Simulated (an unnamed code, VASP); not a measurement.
# InAs: VASP beside the unnamed code, part 4 of 5

One calculation is typed for both programs; each brings its own data sets. How far apart do they land? Of the first pair: The structure shown is the end of the unnamed-code relaxation below.

VASP 6.6.1 and the unnamed code.

So far. Step 3 (VASP: single point, PBEsol, cell relaxed in part, pair …): The run ends at a pressure of -0.26 GPa.

## (6) VASP: single point, PBEsol, start cell, pair 2

Level of this step: PBEsol; plane waves and PAW (As, In_d) (VASP).

The same cell, functional, mesh and smearing now go to VASP, with its own data sets.

The input, INCAR:

```
SYSTEM = InAs
PREC = Accurate
ENCUT = 400
EDIFF = 1E-06
NELM = 120
ISMEAR = 0
SIGMA = 0.015
LREAL = .FALSE.
ALGO = Normal
GGA = PS
NBANDS = 15
LORBIT = 11
LWAVE = .FALSE.
LCHARG = .FALSE.
ISIF = 2
ISYM = 2
LASPH = .TRUE.
GGA_COMPAT = .FALSE.
EFERMI = MIDGAP
KPAR = 2
```

The input, POSCAR:

```
InAs
1.0
   -0.0620600000      2.9839790000      3.0926330000
    2.9839790000     -0.0620600000      3.0926330000
    2.9219190000      2.9219190000      0.0000000000
As In
1 1
Direct
    0.7473659177      0.7473659177      0.7526185104
    0.0026341632      0.0026341632      0.9973502649
```

The input, KPOINTS:

```
Points of the shifted mesh
1728
Reciprocal
 0.0416666667  0.0416666667  0.0416666667 1
 0.0416666667  0.0416666667  0.1250000000 1
 0.0416666667  0.0416666667  0.2083333333 1
 0.0416666667  0.0416666667  0.2916666667 1
 0.0416666667  0.0416666667  0.3750000000 1
 0.0416666667  0.0416666667  0.4583333333 1
 0.0416666667  0.0416666667  0.5416666667 1
 0.0416666667  0.0416666667  0.6250000000 1
 0.0416666667  0.0416666667  0.7083333333 1
 0.0416666667  0.0416666667  0.7916666667 1
 0.0416666667  0.0416666667  0.8750000000 1
 0.0416666667  0.0416666667  0.9583333333 1
 0.0416666667  0.1250000000  0.0416666667 1
 0.0416666667  0.1250000000  0.1250000000 1
 0.0416666667  0.1250000000  0.2083333333 1
 0.0416666667  0.1250000000  0.2916666667 1
 0.0416666667  0.1250000000  0.3750000000 1
 0.0416666667  0.1250000000  0.4583333333 1
 0.0416666667  0.1250000000  0.5416666667 1
 0.0416666667  0.1250000000  0.6250000000 1
 0.0416666667  0.1250000000  0.7083333333 1
 0.0416666667  0.1250000000  0.7916666667 1
 0.0416666667  0.1250000000  0.8750000000 1
 0.0416666667  0.1250000000  0.9583333333 1
 0.0416666667  0.2083333333  0.0416666667 1
 0.0416666667  0.2083333333  0.1250000000 1
 0.0416666667  0.2083333333  0.2083333333 1
 0.0416666667  0.2083333333  0.2916666667 1
 0.0416666667  0.2083333333  0.3750000000 1
 0.0416666667  0.2083333333  0.4583333333 1
 0.0416666667  0.2083333333  0.5416666667 1
 0.0416666667  0.2083333333  0.6250000000 1
 0.0416666667  0.2083333333  0.7083333333 1
 0.0416666667  0.2083333333  0.7916666667 1
 0.0416666667  0.2083333333  0.8750000000 1
 0.0416666667  0.2083333333  0.9583333333 1
 0.0416666667  0.2916666667  0.0416666667 1
 0.0416666667  0.2916666667  0.1250000000 1
 0.0416666667  0.2916666667  0.2083333333 1
 0.0416666667  0.2916666667  0.2916666667 1
 0.0416666667  0.2916666667  0.3750000000 1
 0.0416666667  0.2916666667  0.4583333333 1
 0.0416666667  0.2916666667  0.5416666667 1
 0.0416666667  0.2916666667  0.6250000000 1
 0.0416666667  0.2916666667  0.7083333333 1
 0.0416666667  0.2916666667  0.7916666667 1
 0.0416666667  0.2916666667  0.8750000000 1
 0.0416666667  0.2916666667  0.9583333333 1
 0.0416666667  0.3750000000  0.0416666667 1
 0.0416666667  0.3750000000  0.1250000000 1
 0.0416666667  0.3750000000  0.2083333333 1
 0.0416666667  0.3750000000  0.2916666667 1
 0.0416666667  0.3750000000  0.3750000000 1
 0.0416666667  0.3750000000  0.4583333333 1
 0.0416666667  0.3750000000  0.5416666667 1
 0.0416666667  0.3750000000  0.6250000000 1
 0.0416666667  0.3750000000  0.7083333333 1
 0.0416666667  0.3750000000  0.7916666667 1
 0.0416666667  0.3750000000  0.8750000000 1
 0.0416666667  0.3750000000  0.9583333333 1
 0.0416666667  0.4583333333  0.0416666667 1
 0.0416666667  0.4583333333  0.1250000000 1
 0.0416666667  0.4583333333  0.2083333333 1
 0.0416666667  0.4583333333  0.2916666667 1
 0.0416666667  0.4583333333  0.3750000000 1
 0.0416666667  0.4583333333  0.4583333333 1
 0.0416666667  0.4583333333  0.5416666667 1
 0.0416666667  0.4583333333  0.6250000000 1
 0.0416666667  0.4583333333  0.7083333333 1
 0.0416666667  0.4583333333  0.7916666667 1
 0.0416666667  0.4583333333  0.8750000000 1
 0.0416666667  0.4583333333  0.9583333333 1
 0.0416666667  0.5416666667  0.0416666667 1
 0.0416666667  0.5416666667  0.1250000000 1
 0.0416666667  0.5416666667  0.2083333333 1
 0.0416666667  0.5416666667  0.2916666667 1
 0.0416666667  0.5416666667  0.3750000000 1
 0.0416666667  0.5416666667  0.4583333333 1
 0.0416666667  0.5416666667  0.5416666667 1
 0.0416666667  0.5416666667  0.6250000000 1
 0.0416666667  0.5416666667  0.7083333333 1
 0.0416666667  0.5416666667  0.7916666667 1
 0.0416666667  0.5416666667  0.8750000000 1
 0.0416666667  0.5416666667  0.9583333333 1
 0.0416666667  0.6250000000  0.0416666667 1
 0.0416666667  0.6250000000  0.1250000000 1
 0.0416666667  0.6250000000  0.2083333333 1
 0.0416666667  0.6250000000  0.2916666667 1
 0.0416666667  0.6250000000  0.3750000000 1
 0.0416666667  0.6250000000  0.4583333333 1
 0.0416666667  0.6250000000  0.5416666667 1
 0.0416666667  0.6250000000  0.6250000000 1
 0.0416666667  0.6250000000  0.7083333333 1
 0.0416666667  0.6250000000  0.7916666667 1
 0.0416666667  0.6250000000  0.8750000000 1
 0.0416666667  0.6250000000  0.9583333333 1
 0.0416666667  0.7083333333  0.0416666667 1
 0.0416666667  0.7083333333  0.1250000000 1
 0.0416666667  0.7083333333  0.2083333333 1
 0.0416666667  0.7083333333  0.2916666667 1
 0.0416666667  0.7083333333  0.3750000000 1
 0.0416666667  0.7083333333  0.4583333333 1
 0.0416666667  0.7083333333  0.5416666667 1
 0.0416666667  0.7083333333  0.6250000000 1
 0.0416666667  0.7083333333  0.7083333333 1
 0.0416666667  0.7083333333  0.7916666667 1
 0.0416666667  0.7083333333  0.8750000000 1
 0.0416666667  0.7083333333  0.9583333333 1
 0.0416666667  0.7916666667  0.0416666667 1
 0.0416666667  0.7916666667  0.1250000000 1
 0.0416666667  0.7916666667  0.2083333333 1
 0.0416666667  0.7916666667  0.2916666667 1
[... 1390 lines left out ...]
 0.8750000000  0.4583333333  0.1250000000 1
 0.8750000000  0.4583333333  0.2083333333 1
 0.8750000000  0.4583333333  0.2916666667 1
 0.8750000000  0.4583333333  0.3750000000 1
 0.8750000000  0.4583333333  0.4583333333 1
 0.8750000000  0.4583333333  0.5416666667 1
 0.8750000000  0.4583333333  0.6250000000 1
 0.8750000000  0.4583333333  0.7083333333 1
 0.8750000000  0.4583333333  0.7916666667 1
 0.8750000000  0.4583333333  0.8750000000 1
 0.8750000000  0.4583333333  0.9583333333 1
 0.8750000000  0.5416666667  0.0416666667 1
 0.8750000000  0.5416666667  0.1250000000 1
 0.8750000000  0.5416666667  0.2083333333 1
 0.8750000000  0.5416666667  0.2916666667 1
 0.8750000000  0.5416666667  0.3750000000 1
 0.8750000000  0.5416666667  0.4583333333 1
 0.8750000000  0.5416666667  0.5416666667 1
 0.8750000000  0.5416666667  0.6250000000 1
 0.8750000000  0.5416666667  0.7083333333 1
 0.8750000000  0.5416666667  0.7916666667 1
 0.8750000000  0.5416666667  0.8750000000 1
 0.8750000000  0.5416666667  0.9583333333 1
 0.8750000000  0.6250000000  0.0416666667 1
 0.8750000000  0.6250000000  0.1250000000 1
 0.8750000000  0.6250000000  0.2083333333 1
 0.8750000000  0.6250000000  0.2916666667 1
 0.8750000000  0.6250000000  0.3750000000 1
 0.8750000000  0.6250000000  0.4583333333 1
 0.8750000000  0.6250000000  0.5416666667 1
 0.8750000000  0.6250000000  0.6250000000 1
 0.8750000000  0.6250000000  0.7083333333 1
 0.8750000000  0.6250000000  0.7916666667 1
 0.8750000000  0.6250000000  0.8750000000 1
 0.8750000000  0.6250000000  0.9583333333 1
 0.8750000000  0.7083333333  0.0416666667 1
 0.8750000000  0.7083333333  0.1250000000 1
 0.8750000000  0.7083333333  0.2083333333 1
 0.8750000000  0.7083333333  0.2916666667 1
 0.8750000000  0.7083333333  0.3750000000 1
 0.8750000000  0.7083333333  0.4583333333 1
 0.8750000000  0.7083333333  0.5416666667 1
 0.8750000000  0.7083333333  0.6250000000 1
 0.8750000000  0.7083333333  0.7083333333 1
 0.8750000000  0.7083333333  0.7916666667 1
 0.8750000000  0.7083333333  0.8750000000 1
 0.8750000000  0.7083333333  0.9583333333 1
 0.8750000000  0.7916666667  0.0416666667 1
 0.8750000000  0.7916666667  0.1250000000 1
 0.8750000000  0.7916666667  0.2083333333 1
 0.8750000000  0.7916666667  0.2916666667 1
 0.8750000000  0.7916666667  0.3750000000 1
 0.8750000000  0.7916666667  0.4583333333 1
 0.8750000000  0.7916666667  0.5416666667 1
 0.8750000000  0.7916666667  0.6250000000 1
 0.8750000000  0.7916666667  0.7083333333 1
 0.8750000000  0.7916666667  0.7916666667 1
 0.8750000000  0.7916666667  0.8750000000 1
 0.8750000000  0.7916666667  0.9583333333 1
 0.8750000000  0.8750000000  0.0416666667 1
 0.8750000000  0.8750000000  0.1250000000 1
 0.8750000000  0.8750000000  0.2083333333 1
 0.8750000000  0.8750000000  0.2916666667 1
 0.8750000000  0.8750000000  0.3750000000 1
 0.8750000000  0.8750000000  0.4583333333 1
 0.8750000000  0.8750000000  0.5416666667 1
 0.8750000000  0.8750000000  0.6250000000 1
 0.8750000000  0.8750000000  0.7083333333 1
 0.8750000000  0.8750000000  0.7916666667 1
 0.8750000000  0.8750000000  0.8750000000 1
 0.8750000000  0.8750000000  0.9583333333 1
 0.8750000000  0.9583333333  0.0416666667 1
 0.8750000000  0.9583333333  0.1250000000 1
 0.8750000000  0.9583333333  0.2083333333 1
 0.8750000000  0.9583333333  0.2916666667 1
 0.8750000000  0.9583333333  0.3750000000 1
 0.8750000000  0.9583333333  0.4583333333 1
 0.8750000000  0.9583333333  0.5416666667 1
 0.8750000000  0.9583333333  0.6250000000 1
 0.8750000000  0.9583333333  0.7083333333 1
 0.8750000000  0.9583333333  0.7916666667 1
 0.8750000000  0.9583333333  0.8750000000 1
 0.8750000000  0.9583333333  0.9583333333 1
 0.9583333333  0.0416666667  0.0416666667 1
 0.9583333333  0.0416666667  0.1250000000 1
 0.9583333333  0.0416666667  0.2083333333 1
 0.9583333333  0.0416666667  0.2916666667 1
 0.9583333333  0.0416666667  0.3750000000 1
 0.9583333333  0.0416666667  0.4583333333 1
 0.9583333333  0.0416666667  0.5416666667 1
 0.9583333333  0.0416666667  0.6250000000 1
 0.9583333333  0.0416666667  0.7083333333 1
 0.9583333333  0.0416666667  0.7916666667 1
 0.9583333333  0.0416666667  0.8750000000 1
 0.9583333333  0.0416666667  0.9583333333 1
 0.9583333333  0.1250000000  0.0416666667 1
 0.9583333333  0.1250000000  0.1250000000 1
 0.9583333333  0.1250000000  0.2083333333 1
 0.9583333333  0.1250000000  0.2916666667 1
 0.9583333333  0.1250000000  0.3750000000 1
 0.9583333333  0.1250000000  0.4583333333 1
 0.9583333333  0.1250000000  0.5416666667 1
 0.9583333333  0.1250000000  0.6250000000 1
 0.9583333333  0.1250000000  0.7083333333 1
 0.9583333333  0.1250000000  0.7916666667 1
 0.9583333333  0.1250000000  0.8750000000 1
 0.9583333333  0.1250000000  0.9583333333 1
 0.9583333333  0.2083333333  0.0416666667 1
 0.9583333333  0.2083333333  0.1250000000 1
 0.9583333333  0.2083333333  0.2083333333 1
 0.9583333333  0.2083333333  0.2916666667 1
 0.9583333333  0.2083333333  0.3750000000 1
 0.9583333333  0.2083333333  0.4583333333 1
 0.9583333333  0.2083333333  0.5416666667 1
 0.9583333333  0.2083333333  0.6250000000 1
 0.9583333333  0.2083333333  0.7083333333 1
 0.9583333333  0.2083333333  0.7916666667 1
 0.9583333333  0.2083333333  0.8750000000 1
 0.9583333333  0.2083333333  0.9583333333 1
 0.9583333333  0.2916666667  0.0416666667 1
 0.9583333333  0.2916666667  0.1250000000 1
 0.9583333333  0.2916666667  0.2083333333 1
 0.9583333333  0.2916666667  0.2916666667 1
 0.9583333333  0.2916666667  0.3750000000 1
 0.9583333333  0.2916666667  0.4583333333 1
 0.9583333333  0.2916666667  0.5416666667 1
 0.9583333333  0.2916666667  0.6250000000 1
 0.9583333333  0.2916666667  0.7083333333 1
 0.9583333333  0.2916666667  0.7916666667 1
 0.9583333333  0.2916666667  0.8750000000 1
 0.9583333333  0.2916666667  0.9583333333 1
 0.9583333333  0.3750000000  0.0416666667 1
 0.9583333333  0.3750000000  0.1250000000 1
 0.9583333333  0.3750000000  0.2083333333 1
 0.9583333333  0.3750000000  0.2916666667 1
 0.9583333333  0.3750000000  0.3750000000 1
 0.9583333333  0.3750000000  0.4583333333 1
 0.9583333333  0.3750000000  0.5416666667 1
 0.9583333333  0.3750000000  0.6250000000 1
 0.9583333333  0.3750000000  0.7083333333 1
 0.9583333333  0.3750000000  0.7916666667 1
 0.9583333333  0.3750000000  0.8750000000 1
 0.9583333333  0.3750000000  0.9583333333 1
 0.9583333333  0.4583333333  0.0416666667 1
 0.9583333333  0.4583333333  0.1250000000 1
 0.9583333333  0.4583333333  0.2083333333 1
 0.9583333333  0.4583333333  0.2916666667 1
 0.9583333333  0.4583333333  0.3750000000 1
 0.9583333333  0.4583333333  0.4583333333 1
 0.9583333333  0.4583333333  0.5416666667 1
 0.9583333333  0.4583333333  0.6250000000 1
 0.9583333333  0.4583333333  0.7083333333 1
 0.9583333333  0.4583333333  0.7916666667 1
 0.9583333333  0.4583333333  0.8750000000 1
 0.9583333333  0.4583333333  0.9583333333 1
 0.9583333333  0.5416666667  0.0416666667 1
 0.9583333333  0.5416666667  0.1250000000 1
 0.9583333333  0.5416666667  0.2083333333 1
 0.9583333333  0.5416666667  0.2916666667 1
 0.9583333333  0.5416666667  0.3750000000 1
 0.9583333333  0.5416666667  0.4583333333 1
 0.9583333333  0.5416666667  0.5416666667 1
 0.9583333333  0.5416666667  0.6250000000 1
 0.9583333333  0.5416666667  0.7083333333 1
 0.9583333333  0.5416666667  0.7916666667 1
 0.9583333333  0.5416666667  0.8750000000 1
 0.9583333333  0.5416666667  0.9583333333 1
 0.9583333333  0.6250000000  0.0416666667 1
 0.9583333333  0.6250000000  0.1250000000 1
 0.9583333333  0.6250000000  0.2083333333 1
 0.9583333333  0.6250000000  0.2916666667 1
 0.9583333333  0.6250000000  0.3750000000 1
 0.9583333333  0.6250000000  0.4583333333 1
 0.9583333333  0.6250000000  0.5416666667 1
 0.9583333333  0.6250000000  0.6250000000 1
 0.9583333333  0.6250000000  0.7083333333 1
 0.9583333333  0.6250000000  0.7916666667 1
 0.9583333333  0.6250000000  0.8750000000 1
 0.9583333333  0.6250000000  0.9583333333 1
 0.9583333333  0.7083333333  0.0416666667 1
 0.9583333333  0.7083333333  0.1250000000 1
 0.9583333333  0.7083333333  0.2083333333 1
 0.9583333333  0.7083333333  0.2916666667 1
 0.9583333333  0.7083333333  0.3750000000 1
 0.9583333333  0.7083333333  0.4583333333 1
 0.9583333333  0.7083333333  0.5416666667 1
 0.9583333333  0.7083333333  0.6250000000 1
 0.9583333333  0.7083333333  0.7083333333 1
 0.9583333333  0.7083333333  0.7916666667 1
 0.9583333333  0.7083333333  0.8750000000 1
 0.9583333333  0.7083333333  0.9583333333 1
 0.9583333333  0.7916666667  0.0416666667 1
 0.9583333333  0.7916666667  0.1250000000 1
 0.9583333333  0.7916666667  0.2083333333 1
 0.9583333333  0.7916666667  0.2916666667 1
 0.9583333333  0.7916666667  0.3750000000 1
 0.9583333333  0.7916666667  0.4583333333 1
 0.9583333333  0.7916666667  0.5416666667 1
 0.9583333333  0.7916666667  0.6250000000 1
 0.9583333333  0.7916666667  0.7083333333 1
 0.9583333333  0.7916666667  0.7916666667 1
 0.9583333333  0.7916666667  0.8750000000 1
 0.9583333333  0.7916666667  0.9583333333 1
 0.9583333333  0.8750000000  0.0416666667 1
 0.9583333333  0.8750000000  0.1250000000 1
 0.9583333333  0.8750000000  0.2083333333 1
 0.9583333333  0.8750000000  0.2916666667 1
 0.9583333333  0.8750000000  0.3750000000 1
 0.9583333333  0.8750000000  0.4583333333 1
 0.9583333333  0.8750000000  0.5416666667 1
 0.9583333333  0.8750000000  0.6250000000 1
 0.9583333333  0.8750000000  0.7083333333 1
 0.9583333333  0.8750000000  0.7916666667 1
 0.9583333333  0.8750000000  0.8750000000 1
 0.9583333333  0.8750000000  0.9583333333 1
 0.9583333333  0.9583333333  0.0416666667 1
 0.9583333333  0.9583333333  0.1250000000 1
 0.9583333333  0.9583333333  0.2083333333 1
 0.9583333333  0.9583333333  0.2916666667 1
 0.9583333333  0.9583333333  0.3750000000 1
 0.9583333333  0.9583333333  0.4583333333 1
 0.9583333333  0.9583333333  0.5416666667 1
 0.9583333333  0.9583333333  0.6250000000 1
 0.9583333333  0.9583333333  0.7083333333 1
 0.9583333333  0.9583333333  0.7916666667 1
 0.9583333333  0.9583333333  0.8750000000 1
 0.9583333333  0.9583333333  0.9583333333 1
```

PAW data sets: As and In_d (PBE family, release 64).

Launch:

```console
$ mpirun -np 2 vasp_std
```

Numbers of over 12 decimals in the logs are rounded to 6 here.

The program printed:

```text
[banner, memory and clock lines left out]
running    2 mpi-ranks, on    1 nodes
[...]
[... a notice as in an earlier step ...]

 LDA part: xc-table for (Slater+PW92), standard interpolation
 POSCAR, INCAR and KPOINTS ok, starting setup
[...]
entering main loop
       N       E                     dE             d eps       ncg     rms          rms(c)
DAV:   1     0.103361114022E+03    0.10336E+03   -0.72251E+03 52171   0.107E+03
DAV:   2    -0.193383288714E+01   -0.10529E+03   -0.10141E+03 56775   0.273E+02
DAV:   3    -0.859990007285E+01   -0.66661E+01   -0.66329E+01 66638   0.733E+01
DAV:   4    -0.876134623168E+01   -0.16145E+00   -0.16141E+00 64797   0.129E+01
[...]
DAV:  10    -0.846701453872E+01   -0.69108E-04   -0.13594E-04 79680   0.180E-01    0.675E-02
DAV:  11    -0.846703387903E+01   -0.19340E-04   -0.55210E-05 62466   0.113E-01    0.470E-02
DAV:  12    -0.846703320121E+01    0.67782E-06   -0.61906E-06 59785   0.307E-02
   1 F= -.84670332E+01 E0= -.84670332E+01  d E =-.313575E-88
```

From OUTCAR (step 6):

```text
  Total        0.6569480      0.6569480      0.1991353      0.6290332      0.0000000      0.0000000
  in kB       19.1196346     19.1196346      5.7955789     18.3072081      0.0000000      0.0000000
  external PRESSURE =      14.6782827 kB  Pullay stress =       0.0000000 kB

 POSITION                                       TOTAL-FORCE (eV/Angst)
 -----------------------------------------------------------------------------------
      4.38283      4.38283      4.62266        -0.000000     -0.000000     -0.092768
      2.92187      2.92187      0.01629         0.000000      0.000000      0.092768
 -----------------------------------------------------------------------------------
    total drift:                               -0.000000     -0.000000     -0.000328

  FREE ENERGIE OF THE ION-ELECTRON SYSTEM (eV)
  ---------------------------------------------------
  free  energy   TOTEN  =        -8.4670332012 eV

  energy  without entropy=       -8.4670332012  energy(sigma->0) =       -8.46703320

[... 1 part as in an earlier step ...]

[... 2 further parts left out ...]
[key lines of the parts left out:]
E-fermi :   4.6346
```

The run ends at a pressure of 1.47 GPa, with forces up to 0.093 eV/Å.

## (7) Differences

What differs besides the data sets and the points named for the pairs above, as far as they apply: the data sets hold 28 valence electrons in the unnamed code (on its PAW soft_1 files) and 18 in VASP; the cutoff is 420 eV in the unnamed code and 400 eV in VASP. Total energies have different zeros and are not compared.

Forces (eV/Å; atoms numbered as in POSCAR):

```
atom       unnamed x, y, z          VASP x, y, z
 As1  0.000, 0.000, -0.092  0.000, 0.000, -0.093
 In2   0.000, 0.000, 0.092   0.000, 0.000, 0.093
```

The forces differ by 0.6 meV/Å r.m.s., which is 1.2 % of the r.m.s. force of 0.054 eV/Å (both taken over all components).

## (8) the unnamed code: relaxation, PBEsol

The two programs are compared at the cell with which this relaxation starts, whose forces are those of its first step. The cell compared in this pair holds 55.32 Å³, against 55.05 Å³ for the pair before.

The structure compared here is the start of the unnamed-code relaxation; VASP solves that cell, so the two are compared at the walk's first step.

The input, input.yaml:

```yaml
crystal:
  lattice:
    - [-0.0463524288, 2.9987081952, 3.076613919]
    - [2.9987081952, -0.0463524288, 3.076613919]
    - [2.9523557664, 2.9523557664, 0.0]
  atoms:
    - { symbol: As, position: [0.748252714, 0.748252714, 0.7517274174] }
    - { symbol: In, position: [0.001747286, 0.001747286, -0.0017274174] }
  conventional_axes: [[0, 0, 1], [1, -1, 0], [1, 1, -1]]
kpoints:
  mp_grid: { grid: [12, 12, 12], shift: [0.5, 0.5, 0.5] }
hamiltonian:
  xc: pbesol
  pseudopotentials: { kind: paw, paw: { folder: soft_1 }, xc_functional: pbe }
scf:
  occupations: { method: gaussian, width: 0.015 }
output:
  forces: true
  stress: true
  eigenvalues: true
relax:
  adjacent_minimum: "off"
  f_tol: 0.001
  max_steps: 60
  cell: { stress_tol: 0.01, fix: [a, angles] }
```

Launch:

```console
$ dft run input.yaml --threads 4 --pin off --max-ram 10240MiB --backend cpu --events-out ev --progress --plain --runs-dir out
```

The program printed:

```text
[...]
Crystal: 2 atoms, lattice volume = 55.318 Å³
Basis set: ecut = 420 eV, 1075 PW (Γ), exchange–correlation on 60×60×60 points (8 copies of the dense FFT grid, shifted against one another)
Bands: 18, of which v1, the nominal top of the filled ones, is band 14 counted from 1 (13 counted from 0)
Symmetry: 2 space group operations
[...]
k-points: 468 of 1728 (time reversal used)
[...]
--- Relaxed structure (4 steps of the walk, 4 accepted, 1 SCFs on fresh bases) ---
[...]
cell:  # Å, volume = 55.6240 Å³
    - [-0.046842, 2.999197, 3.092633]
    - [2.999197, -0.046842, 3.092633]
    - [2.952356, 2.952356, -1.1094473565624606e-18]
  atoms:
    - { symbol: As, position: [0.747366, 0.747366, 0.752619] }
    - { symbol: In, position: [0.00263416, 0.00263416, -0.00261851] }
[key lines of the parts left out:]
SCF converged after 6 iterations
Free energy (F): -10338.884998 eV
Fermi energy:    7.649897 eV
P = ⅓ Tr σ = 0.7630 GPa (7.630 kbar)
```

The job ended after 57 s (4 threads of Arm Neoverse V1, shared host; peak memory 0.79 GiB).

(Continued in part 5 of 5.)

[Lines on the potential files, build, host, timing and source positions are cut from VASP's logs without a mark.]

[Logs are printed without paths, hosts, clocks, repeated set-up lines and the standing remarks that a program may print on its own settings, such as how far it seeks lower states.]

[Hosts, paths, dates, database ids (printed as entryN), source tags and the programs' standing remarks are cut or masked in the printed files.]

[VASP runs that did not converge can be left out without a line of their own.]
